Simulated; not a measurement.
# NbC (Niobocarbide) (Fm-3m): further runs

The runs below take NbC (Niobocarbide) through single point, with PBE.

All numbers are computed with an electronic-structure code; they aren't measurements. Logs are shortened: lines on timing, memory, paths and dates and some standing lists are left out, and cuts for length are marked.

## (1) Starting point

It takes space group Fm-3m (No. 225, cubic). Conventional cell: a = 4.469 Å, b = 4.469 Å, c = 4.469 Å, α = 90.00°, β = 90.00°, γ = 90.00°. Nb (site symmetry m-3m) is surrounded by 6 C at 2.23 Å. Around C (site symmetry m-3m) lie 6 Nb at 2.23 Å.

## (2) Single point, PBE

Contents of input.yaml:

```yaml
crystal:
  lattice:
    - [0.0, 2.23455, 2.23455]
    - [2.23455, 0.0, 2.23455]
    - [2.23455, 2.23455, 0.0]
  atoms:
    - { symbol: Nb, position: [0.0, 0.0, 0.0] }
    - { symbol: C, position: [0.5, 0.5, 0.5] }
kpoints:
  mp_grid: { grid: [10, 10, 10] }
scf:
  occupations: { method: gaussian, width: 0.014 }
hamiltonian:
  xc: pbe
  pseudopotentials: { kind: all_electron, lapw: { basis_error: 0.001 } }
output:
  forces: true
  stress: true
  eigenvalues: true
```

Potentials or basis: all-electron LAPW, scalar-relativistic.

Started as:

```
$ dft run input.yaml --threads 1 --pin off --max-ram 3072MiB --backend cpu --events-out ev --progress --plain --runs-dir out
```

The program printed:

```text
Warning: RAYON_NUM_THREADS=1 ignored (pool sized by the plan → 1); use --threads N
LAPW: plane waves up to 8.701 Å⁻¹, error target 1.0e-3 eV per atom; small_component_spin mean_spin; C in spheres of 0.981 Å, 6 of its electrons in bands, Dirac shells []; Nb in spheres of 1.253 Å, 31 of its electrons in bands, Dirac shells [] (how accurate: hamiltonian.pseudopotentials.lapw.basis_error, Limitations)
Engine: dft, aarch64-unknown-linux-gnu
Pseudopotentials: kind: all_electron
Pseudopotential: Nb, LAPW, valence charge 31, lapw/all_electron/scalar/gaussian/Nb, Koelling and Harmon's equation, gaussian nucleus
Pseudopotential: C, LAPW, valence charge 6, lapw/all_electron/scalar/gaussian/C, Koelling and Harmon's equation, gaussian nucleus
Functional definition: PBE
  parameter kappa = 0.804
  parameter beta = 0.06672455060314922
  exchange = pbe_x(kappa = kappa, mu = beta*pi^2/3)
  correlation = pbe_c(beta = beta)
Crystal: 2 atoms, lattice volume = 22.315 Å³
Basis set: ecut = 288.4468983569325 eV, 259 PW (Γ), exchange–correlation at level 2
Bands: 23, of which v1, the nominal top of the filled ones, is band 19 counted from 1 (18 counted from 0)
Symmetry: 48 space group operations
Space group: Fm-3m (ITA 225), of the structure as read, at distance tolerance 2.8e-5 Å
k-points: 47 of 1000
Non-local potential: Nb, projectors of the file, none
Non-local potential: C, projectors of the file, none
Initial density: superposition of atomic densities (chi_scale 0.1, normalization cell, long waves kept (reshape's long-wave potential 0.00 eV rms))
Initial wavefunctions: plane waves of lowest kinetic energy (no species holds an atomic orbital)
Functional: x = pbe(κ = 0.804, μ = 0.2195149727645171), c = pbe(β = 0.06672455060314922)
iter 1 solved again at ethr=2.51e-2 eV; its pass at ethr=1.00e-1 eV (dr2=9.29e0 eV) is discarded
SCF iter   1: F=—  HF=-104987.390234 eV  |F-HF|=—  |Δ(HF+E_count)|=         —  Δρ=1.78e-1  dr2=9.29e0  ethr=2.51e-2  ⟨swp⟩=2.0  Hψ=6858  notcnv=0
preconditioner: auto → none  [insulator: Δε(μ)=0.049 eV  Ē_g=20.168 eV  σ=0.014 eV  W_gap=0.92  n_scr=14 (ndim 8)  ℏωp=30.4 eV  f_vac=0.000  D(μ)=0.75/eV (n_scr^D=8)  ε∞_Penn≈3.3]
SCF iter   2: F=—  HF=-104985.817491 eV  |F-HF|=—  |Δ(HF+E_count)|=    1.57e0  Δρ=1.30e-1  dr2=4.69e0  ethr=2.51e-2  ⟨swp⟩=3.0  Hψ=3176  notcnv=0
iter 3 solved again at ethr=2.89e-4 eV; its pass at ethr=1.27e-2 eV (dr2=1.07e-1 eV) is discarded
SCF iter   3: F=—  HF=-104983.717427 eV  |F-HF|=—  |Δ(HF+E_count)|=    2.10e0  Δρ=2.17e-2  dr2=1.07e-1  ethr=2.89e-4  ⟨swp⟩=2.0  Hψ=5429  notcnv=0
SCF iter   4: F=—  HF=-104983.708029 eV  |F-HF|=—  |Δ(HF+E_count)|=         —  Δρ=8.41e-3  dr2=1.73e-2  ethr=2.89e-4  ⟨swp⟩=2.0  Hψ=3459  notcnv=0  defer=1
the basis was enlarged: its passes take 157.2 KiB over the memory plan, 1 of 1 planned eigensolver slots
SCF iter   5: F=—  HF=-104983.694866 eV  |F-HF|=—  |Δ(HF+E_count)|=   1.32e-2  Δρ=7.79e-3  dr2=1.56e-2  ethr=4.69e-5  ⟨swp⟩=2.0  Hψ=3456  notcnv=0
SCF iter   6: F=—  HF=-104983.682799 eV  |F-HF|=—  |Δ(HF+E_count)|=   1.21e-2  Δρ=4.46e-4  dr2=5.48e-5  ethr=4.22e-5  ⟨swp⟩=2.0  Hψ=3384  notcnv=0
SCF iter   7: F=—  HF=-104983.682750 eV  |F-HF|=—  |Δ(HF+E_count)|=   4.90e-5  Δρ=1.02e-4  dr2=2.96e-6  ethr=1.48e-7  ⟨swp⟩=2.1  Hψ=3254  notcnv=0
SCF iter   8: F=-104983.682749 eV  HF=-104983.682749 eV  |F-HF|=3.09e-8  |Δ(HF+E_count)|=   1.38e-6  Δρ=7.01e-6  dr2=1.35e-8  ethr=7.99e-9  ⟨swp⟩=2.0  Hψ=3251  notcnv=0
SCF 1 converged in 8 iterations: F = -104983.682749 eV  dr2 = 1.35e-8
SCF converged after 8 iterations
Free energy (F): -104983.682749 eV
Harris-Foulkes:  -104983.682749 eV  (|F-HF|=3.09e-8)
Internal energy: -104983.682553 eV  (E = F + TS)
E sigma→0 (E₀):  -104983.682651 eV
Entropy (-TS):   -0.000196 eV (-0.098 meV/atom)
Fermi energy:    20.452814 eV
--- Per-component energies (eV) ---
  E_band       = -4992.661573
  E_kinetic    = 108576.087400
  E_xc         = -3387.637356
  E_electrostatic = -210172.132597  (all electrons and nuclei)
  E_smearing   = -0.000196  (= −TS)
  E_closure    = 0.000000  (closes the sum)
  E_atoms      = -104963.180947  (free atoms, spherical and without spin; not in F)
  Σ components = -104983.682749   (vs F -104983.682749, Δ=0.00e0)
  Basis errors (estimates in eV, not in F): energy 3.8e-4 per atom: plane waves 3.4e-4 (1.9e-4 summed), levels above the bands 0.0e0, relativity 3.2e-8, radial functions 4.3e-5, core shells 1.7e-13; eigenvalues (radial functions only) 2.6e-6; not estimated: angular momenta, meshes, grids; target (lapw.basis_error) 1.0e-3; muffin-tin radii C 0.981 Å, Nb 1.253 Å
--- Forces (eV/Å), atoms counted from 1 ---
  atom   1  Nb    -0.00000000     0.00000000     0.00000000
  atom   2  C      0.00000000    -0.00000000     0.00000000
  max |Σ_I F_I| component: 3.35e-30 eV/Å
--- Stress (GPa, compression-positive) ---
        3.141111       0.000000       0.000000
        0.000000       3.141111       0.000000
        0.000000       0.000000       3.141111
  P = ⅓ Tr σ = 3.1411 GPa (31.411 kbar)
--- Band table (eV; the first three rows and the last of 47) ---
  k-point 0: bands = ["-415.4683", "-323.3507", "-323.3507", "-323.3507", "-245.1386", "-172.9399", "-172.9399", "-172.9399", "-172.9375", "-172.9375", "-35.1192", "-10.8376", "-10.8376", "-10.8376", "7.1838", "19.3060", "19.3060", "19.3060", "20.3929", "20.3929", "20.3929", "20.9692", "20.9692"]
  k-point 1: bands = ["-415.4683", "-323.3507", "-323.3507", "-323.3507", "-245.1386", "-172.9399", "-172.9399", "-172.9399", "-172.9375", "-172.9375", "-35.1091", "-10.9232", "-10.8456", "-10.8456", "7.4348", "18.3321", "18.6921", "18.6921", "19.8009", "19.8009", "20.8936", "22.6745", "22.6745"]
  k-point 2: bands = ["-415.4683", "-323.3507", "-323.3507", "-323.3507", "-245.1386", "-172.9399", "-172.9399", "-172.9399", "-172.9375", "-172.9375", "-35.0824", "-11.1416", "-10.8664", "-10.8664", "8.1312", "16.7539", "17.3575", "17.3575", "20.3966", "20.3966", "21.4584", "24.8344", "24.8344"]
  k-point 46: bands = ["-415.4683", "-323.3507", "-323.3507", "-323.3507", "-245.1386", "-172.9399", "-172.9399", "-172.9399", "-172.9375", "-172.9375", "-34.9762", "-11.4231", "-11.2840", "-11.1402", "9.2301", "16.1917", "16.2298", "16.3430", "21.3801", "22.8437", "23.8587", "25.3745", "26.3564"]
```

Wall time 7.2 s (1 thread of Arm Neoverse V2, shared host); peak memory 0.28 GiB.

Results:

```
Free energy            : -104983.6827 eV
Pressure               : 3.1 GPa
Band gap on the k mesh : none (metal or under the smearing width)
```

Levels at points of the mesh, in eV from the Fermi level:
| k point | band 16 | band 17 | band 18 | band 19 | band 20 | band 21 | band 22 | band 23 |
| --- | --- | --- | --- | --- | --- | --- | --- | --- |
| (0.00, 0.00, 0.00) | -1.15 | -1.15 | -1.15 | -0.06 | -0.06 | -0.06 | 0.52 | 0.52 |
| (0.00, 0.00, -0.50) | -7.39 | -4.96 | -4.96 | 2.30 | 2.30 | 3.74 | 5.94 | 9.09 |
| (0.00, -0.50, -0.50) | -4.01 | -3.68 | -1.15 | -1.15 | 2.15 | 3.40 | 3.40 | 6.64 |

## (3) Single point, PBE

input.yaml: that of step 2 with these lines changed.

```diff
@@ -11,3 +11,3 @@
 scf:
-  occupations: { method: gaussian, width: 0.014 }
+  occupations: { method: gaussian, width: 0.012 }
 hamiltonian:
```

Potentials or basis: all-electron LAPW, scalar-relativistic.

Started as:

```
$ dft run input.yaml --threads 1 --pin off --max-ram 3072MiB --backend cpu --events-out ev --progress --plain --runs-dir out
```

Run time: 7.2 s. Hardware: 1 thread of Arm Neoverse V2, shared host; peak memory 0.28 GiB.

Results (log left out):

- Free energy: -104983.6827 eV
- Pressure: 3.1 GPa
- Band gap on the k mesh: none (metal or under the smearing width)

Levels at points of the mesh, in eV from the Fermi level:
```tsv
k point	band 17	band 18	band 19	band 20	band 21	band 22
(0.00, 0.00, 0.00)	-1.15	-1.15	-0.06	-0.06	-0.06	0.52
(0.00, 0.00, -0.50)	-4.96	-4.96	2.30	2.30	3.74	5.94
(0.00, -0.50, -0.50)	-3.68	-1.14	-1.14	2.15	3.40	3.40
```

## (4) Single point, PBE

input.yaml: that of step 3 with these lines changed.

```diff
@@ -11,3 +11,3 @@
 scf:
-  occupations: { method: gaussian, width: 0.012 }
+  occupations: { method: gaussian, width: 0.029 }
 hamiltonian:
```

Started as:

```
$ dft run input.yaml --threads 1 --pin off --max-ram 3072MiB --backend cpu --events-out ev --progress --plain --runs-dir out
```

It took 7.2 s on 1 thread of Arm Neoverse V2, shared host; peak memory 0.28 GiB.

The run converged. Its results:

```
Free energy            : -104983.6830 eV
Pressure               : 3.1 GPa
Band gap on the k mesh : none (metal or under the smearing width)
```

Levels at points of the mesh, in eV from the Fermi level:
```tsv
k point	band 16	band 17	band 18	band 19	band 20	band 21	band 22	band 23
(0.00, 0.00, 0.00)	-1.16	-1.16	-1.16	-0.07	-0.07	-0.07	0.50	0.50
(0.00, 0.00, -0.50)	-7.40	-4.97	-4.97	2.29	2.29	3.72	5.93	9.08
(0.00, -0.50, -0.50)	-4.03	-3.69	-1.16	-1.16	2.14	3.39	3.39	6.63
```

## (5) Single point, PBE

input.yaml: that of step 4 with these lines changed.

```diff
@@ -11,3 +11,3 @@
 scf:
-  occupations: { method: gaussian, width: 0.029 }
+  occupations: { method: gaussian, width: 0.025 }
 hamiltonian:
```

Started as:

```
$ dft run input.yaml --threads 1 --pin off --max-ram 3072MiB --backend cpu --events-out ev --progress --plain --runs-dir out
```

Wall time 7.1 s (1 thread of Arm Neoverse V2, shared host); peak memory 0.28 GiB.

It converged, with:

```
Free energy            : -104983.6829 eV
Pressure               : 3.1 GPa
Band gap on the k mesh : none (metal or under the smearing width)
```

Levels at points of the mesh, in eV from the Fermi level:
| k point | band 17 | band 18 | band 19 | band 20 | band 21 | band 22 |
| --- | --- | --- | --- | --- | --- | --- |
| (0.00, 0.00, 0.00) | -1.16 | -1.16 | -0.07 | -0.07 | -0.07 | 0.51 |
| (0.00, 0.00, -0.50) | -4.97 | -4.97 | 2.29 | 2.29 | 3.73 | 5.93 |
| (0.00, -0.50, -0.50) | -3.69 | -1.16 | -1.16 | 2.14 | 3.39 | 3.39 |

## (6) Single point, PBE

Contents of input.yaml:

```yaml
crystal:
  lattice:
    - [0.0, 2.23455, 2.23455]
    - [2.23455, 0.0, 2.23455]
    - [2.23455, 2.23455, 0.0]
  atoms:
    - { symbol: Nb, position: [0.0, 0.0, 0.0] }
    - { symbol: C, position: [0.5, 0.5, 0.5] }
kpoints:
  mp_grid: { grid: [4, 4, 4] }
scf:
  occupations: { method: fermi_dirac, width: 0.04 }
hamiltonian:
  xc: pbe
  pseudopotentials: { kind: all_electron, lapw: { basis_error: 0.003 } }
output:
  forces: true
  stress: true
  eigenvalues: true
```

Potentials or basis: all-electron LAPW, scalar-relativistic.

Started as:

```
$ dft run input.yaml --threads 1 --pin off --max-ram 3072MiB --backend cpu --events-out ev --progress --plain --runs-dir out
```

Wall time 1.5 s (1 thread of Arm Neoverse V2, shared host); peak memory 0.21 GiB.

It converged, with:

* Free energy: -104983.5048 eV
* Pressure: 4.8 GPa
* Band gap on the k mesh: none (metal or under the smearing width)

Levels at points of the mesh, in eV from the Fermi level:
```
             k point  band 14  band 15  band 16  band 17  band 18  band 19  band 20  band 21
  (0.00, 0.00, 0.00)   -13.19    -1.13    -1.13    -1.13     0.04     0.04     0.04     0.53
 (0.00, 0.00, -0.50)    -9.52    -7.33    -4.90    -4.90     2.31     2.31     3.77     5.99
(0.00, -0.50, -0.50)   -11.86    -3.99    -3.61    -1.06    -1.06     2.16     3.39     3.39
```

Caveat: the k mesh is coarse (spacing up to 0.61 Å⁻¹), so the values aren't converged; the k mesh is thin for a metal, which can move the energy by tens of meV per atom.

## (7) The runs side by side

```tsv
k mesh	cutoff (eV)	smearing	basis error allowed	mesh quality	gap on the mesh (eV)	pressure (GPa)
10 × 10 × 10	288	gaussian 0.014 eV	0.001 eV/atom	not flagged	none	3.1
10 × 10 × 10	288	gaussian 0.012 eV	0.001 eV/atom	not flagged	none	3.1
10 × 10 × 10	288	gaussian 0.029 eV	0.001 eV/atom	not flagged	none	3.1
10 × 10 × 10	288	gaussian 0.025 eV	0.001 eV/atom	not flagged	none	3.1
4 × 4 × 4	253	fermi-dirac 0.04 eV	0.003 eV/atom	coarse	none	4.8
```

Alike in all rows: task single point; level PBE; potentials or basis all-electron LAPW, scalar-relativistic; no spin polarisation; cell as given.

Caveats: some runs use coarse meshes; the k mesh is thin for a metal, which can move the energy by tens of meV per atom (some runs).

Compare energies only between runs with the same functional and basis.
